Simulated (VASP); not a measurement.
A run of VASP 6.6.1 is set up as follows.

File INCAR:

```
SYSTEM = HBr
PREC = Accurate
ENCUT = 520
EDIFF = 1E-6
ISMEAR = 0
SIGMA = 0.1
LREAL = .FALSE.
LASPH = .TRUE.
NELM = 100
ALGO = Normal
ISIF = 2
LWAVE = .FALSE.
LCHARG = .FALSE.
GGA = PE
IVDW = 12
NBANDS = 16
```

KPOINTS

```
Automatic mesh
0
G
  4 4 4
  0 0 0
```

Contents of POSCAR:

```
HBr
1.0
    3.2539243700     -2.7044308200      0.0000000000
    3.2539243700      2.7044308200      0.0000000000
    0.0000000000      0.0000000000      5.4523062700
H Br
2 2
Direct
    0.9440702200      0.0559297800      0.6817123900
    0.0559297800      0.9440702200      0.1817123700
    0.7513659600      0.2486340700      0.4972876300
    0.2486340700      0.7513659600      0.9972876300
```

Potentials or basis: VASP PAW PBE potentials, release 64 (H, Br).

Run with:

```console
$ cat potpaw_PBE.64/H/POTCAR potpaw_PBE.64/Br/POTCAR > POTCAR
$ mpirun -np 1 vasp_std > vasp.out
```

Problem. What does it give for the largest force?

Solution. 0.298 eV/Å.

Problem. What does it give for the pressure?

Solution. 0.1 GPa.

Forces on the atoms (eV/Å):
```
H    0.000 -0.206  0.215
H    0.000  0.206  0.215
Br   0.000  0.185 -0.215
Br   0.000 -0.185 -0.215
```

Cost: the PBE+D3(BJ) single point behind this (4 atoms in its input) needed 25 s on one MPI rank of Intel Xeon Platinum 8375C (Ice Lake). The host was shared with other jobs, which can slow a run.
